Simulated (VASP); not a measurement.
Here is a VASP 6.6.1 calculation.

INCAR

```
PREC = Accurate
ENCUT = 520
EDIFF = 1E-7
ISMEAR = -1
SIGMA = 0.05
LREAL = F
LASPH = T
NELM = 120
ALGO = Normal
ISIF = 2
LWAVE = F
LCHARG = T
ISPIN = 2
MAGMOM = 0 0 3 3 0 0 0 0
LORBIT = 11
LMAXMIX = 4
GGA = PE
LELF = T
LVHAR = T
NBANDS = 45
```

KPOINTS

```
Automatic mesh
0
Gamma
  10 10 3
```

File POSCAR:

```
FeAgO2
1.0
    3.0390000000      0.0000000000      0.0000000000
   -1.5195000000      2.6318512021      0.0000000000
    0.0000000000      0.0000000000     12.3950000000
Ag Fe O
2 2 4
Direct
    0.6666666667      0.3333333333      0.7500000000
    0.3333333333      0.6666666667      0.2500000000
    0.0000000000      0.0000000000      0.5000000000
    0.0000000000      0.0000000000      0.0000000000
    0.6666666667      0.3333333333      0.9167000000
    0.3333333333      0.6666666667      0.4167000000
    0.6666666667      0.3333333333      0.5833000000
    0.3333333333      0.6666666667      0.0833000000
```

Potentials or basis: VASP PAW PBE potentials, release 64 (Ag, Fe, O).

The run is started by

```bash
$ cat potpaw_PBE.64/Ag/POTCAR potpaw_PBE.64/Fe/POTCAR potpaw_PBE.64/O/POTCAR > POTCAR
$ mpirun -np 1 vasp_std > vasp.out
```

Problem. Predict the pressure.

Solution. 3.5 GPa.

Problem. Estimate the largest force.

Solution. 0.026 eV/Å.

Problem. What does it give for the net moment?

Solution. 9.22 μB per cell.

Problem. Estimate the site moments.

Solution. Ag +0.08; Fe +3.82; O +0.26 μB.

Stress tensor (GPa, compression positive):
```
2.37 0.00 0.00
0.00 2.37 0.00
0.00 0.00 5.71
```

Caveat: the cell's inner coordinates are idealised or old, which leaves forces on the atoms; only a ferromagnetic start was run, and an antiferromagnetic order may lie lower in energy.

Run time: the PBE single point behind this (8 atoms in its input) took 4.1 min (wall time) on one MPI rank of AMD EPYC 9R45 (Zen 5). The host was shared with other jobs, which can slow a run.
